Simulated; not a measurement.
**Relaxing CuS**

Method: DFT r2SCAN, scalar-relativistic, plane waves, PAW. (500 eV cutoff, 12×12×8 k-mesh, Gaussian smearing of 0.10 eV, no spin polarisation)

What was changed in ZnS: Zn → Cu on all its sites, cell and atoms relaxed.

Command:

```bash
dft run input.yaml --threads 1 --pin off --max-ram 2560MiB --backend cpu --events-out ev --progress --plain --runs-dir out
```

Input:

```yaml
crystal:
  lattice:
    - [3.6079577549, 0.0, 0.0]
    - [-1.8039788774, 3.1245830715, 0.0]
    - [0.0, 0.0, 6.1310728951]
  atoms:
    - { symbol: Cu, position: [0.3333333333, 0.6666666667, 0.0058447685] }
    - { symbol: Cu, position: [0.6666666667, 0.3333333333, 0.5058447685] }
    - { symbol: S, position: [0.3333333333, 0.6666666667, 0.3691552315] }
    - { symbol: S, position: [0.6666666667, 0.3333333333, 0.8691552315] }
basis:
  ecutwfc: 500
kpoints:
  mp_grid: { grid: [12, 12, 8] }
hamiltonian:
  xc: r2scan
scf:
  occupations: { method: gaussian, width: 0.1 }
output:
  forces: true
  stress: true
  eigenvalues: true
relax:
  adjacent_minimum: "off"
  f_tol: 0.01
  max_steps: 60
  cell: { stress_tol: 0.1 }
```

F is the free energy. Steps run on the plane waves of an earlier cell, but the last one, and at times one on the way, on a freshly chosen basis, so a repeated geometry can differ a little in energy.

Steps:

| step | F − F(1) (eV) | largest force component (eV/Å) | V (Å³/atom) | P (GPa) |
| --- | --- | --- | --- | --- |
| 1 | 0.0000 | 0.004 | 17.279 | -0.09 |
| 2 | -0.0018 | 0.001 | 17.257 | -0.06 |
| 3 | -0.0024 | 0.003 | 17.232 | 0.00 |
| 4 | -0.0023 | 0.003 | 17.232 | 0.00 |

Relaxed structure:

```yaml
crystal:
  lattice:
    - [3.58778, 0.00000, 0.00000]
    - [-1.79389, 3.10711, 0.00000]
    - [0.00000, 0.00000, 6.18328]
  atoms:
    - { symbol: Cu, position: [0.33333, 0.66667, 0.00712] }
    - { symbol: Cu, position: [0.66667, 0.33333, 0.50712] }
    - { symbol: S, position: [0.33333, 0.66667, 0.36788] }
    - { symbol: S, position: [0.66667, 0.33333, 0.86788] }
```

The structure is hexagonal, space group P6_3mc (No. 186). The conventional cell has a = 3.588 Å, b = 3.588 Å, c = 6.183 Å, α = 90.00°, β = 90.00°, γ = 120.00°. Around Cu (site symmetry 3m) lie 4 S at 2.23 to 2.24 Å. S (site symmetry 3m) is surrounded by 4 Cu at 2.23 to 2.24 Å.

The run converged. Time: 4.1 min on 1 thread of Intel(R) Xeon(R) Processor @ 2.50GHz (Skylake/Cascade Lake), on a shared host, peak memory 0.6 GiB.